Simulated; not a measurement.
The system is TiO.

```
CELL_PARAMETERS angstrom
2.85161 0.00000 0.00000
-1.42580 2.46956 0.00000
0.00000 0.00000 5.56750
ATOMIC_POSITIONS crystal
Ti 0.66667 0.33333 0.75000
Ti 0.33333 0.66667 0.25000
O 0.00000 0.00000 0.50000
O 0.00000 0.00000 0.00000
```

The cell comes from a database or a generator and needn't be the stable form of this composition.

* Program: an electronic-structure code
* Task: single point
* Functional: PBEsol
* Potentials or basis: built-in PAW
* Cutoff: 420 eV (not typed: the program's choice for these potentials)
* k mesh: 11 × 11 × 5
* Occupations: fermi-dirac, width 0.05 eV
* Spin: no spin polarisation

On this cell: pressure -10.0 GPa; largest force under 0.003 eV/Å; band gap on the k mesh none (metal or under the smearing width).

The same run follows on a disturbed copy (atoms moved at random, drawn with an rms of 0.05 Å):

```xyz
4
Lattice="2.8516 0.0000 0.0000 -1.4258 2.4696 0.0000 0.0000 0.0000 5.5675" Properties=species:S:1:pos:R:3 pbc="T T T"
Ti    1.4626    0.7852    4.1905
Ti   -0.0005    1.6273    1.4435
O     0.0022    0.0080    2.7714
O     0.0088   -0.0368    0.0143
```

Q: What does the disturbed cell give?

A: The energy (extrapolated to zero smearing) moves by +7.9 meV/atom; pressure -9.6 GPa; largest force 0.869 eV/Å; band gap on the k mesh none (metal or under the smearing width).

Forces on the atoms (eV/Å):
```
Ti  -0.180  0.116  0.124
Ti   0.052  0.054 -0.866
O    0.080 -0.240  0.570
O    0.048  0.070  0.172
```

Stress tensor (GPa, compression positive):
```
 -8.74   0.01   0.02
  0.01  -8.38  -0.25
  0.02  -0.25 -11.59
```

Caveats: semilocal functionals often make such compounds metallic where correlation or magnetic order opens a gap, which also shifts bond lengths; the PAW data sets come from PBE, with cores solved anew for the run's functional, which leaves a small shift of forces and pressure.

Timing: of two timed runs behind this (PBEsol single point; inputs of 4 atoms), the shorter took 3.2 s of wall time and the longer 22 s, on one thread of Intel Xeon at 2.3 GHz. Launch command: `dft run input.yaml --threads 1 --pin off --max-ram 3584MiB --backend cpu --events-out ev --progress --plain --runs-dir out`. The hosts were shared, and the program was a development build.
